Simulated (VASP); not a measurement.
A run of VASP 6.6.1:

The input INCAR:

```
PREC = Accurate
ENCUT = 600
EDIFF = 1E-7
ISMEAR = -1
SIGMA = 0.05
LREAL = False
LASPH = True
NELM = 60
ALGO = Normal
ISIF = 3
LWAVE = False
LCHARG = False
GGA = PE
IVDW = 13
IBRION = 2
NSW = 40
EDIFFG = -0.01
```

KPOINTS

```
Automatic mesh
0
Gamma
  6 6 6
```

POSCAR

```
Cu2O
1.0
    4.2600000000      0.0000000000      0.0000000000
    0.0000000000      4.2600000000      0.0000000000
    0.0000000000      0.0000000000      4.2600000000
Cu O
4 2
Direct
    0.7500000000      0.2500000000      0.7500000000
    0.7500000000      0.7500000000      0.2500000000
    0.2500000000      0.7500000000      0.7500000000
    0.2500000000      0.2500000000      0.2500000000
    0.5000000000      0.5000000000      0.5000000000
    0.0000000000      0.0000000000      0.0000000000
```

Potentials or basis: VASP PAW PBE potentials, release 64 (Cu, O).

The run is started by

```bash
$ cat potpaw_PBE.64/Cu/POTCAR potpaw_PBE.64/O/POTCAR > POTCAR
$ mpirun -np 1 vasp_std > vasp.out
```

Hardware: 1 thread of Intel(R) Xeon(R) Platinum 8488C (Sapphire Rapids) (shared host).

**Question.** Estimate the wall time of this run.

**Answer.** Wall time 77 s on 1 thread of Intel(R) Xeon(R) Platinum 8488C (Sapphire Rapids), with other jobs on the host, peak memory 0.23 GiB. Counts: scf iterations 25, k points 20, ion steps 2.
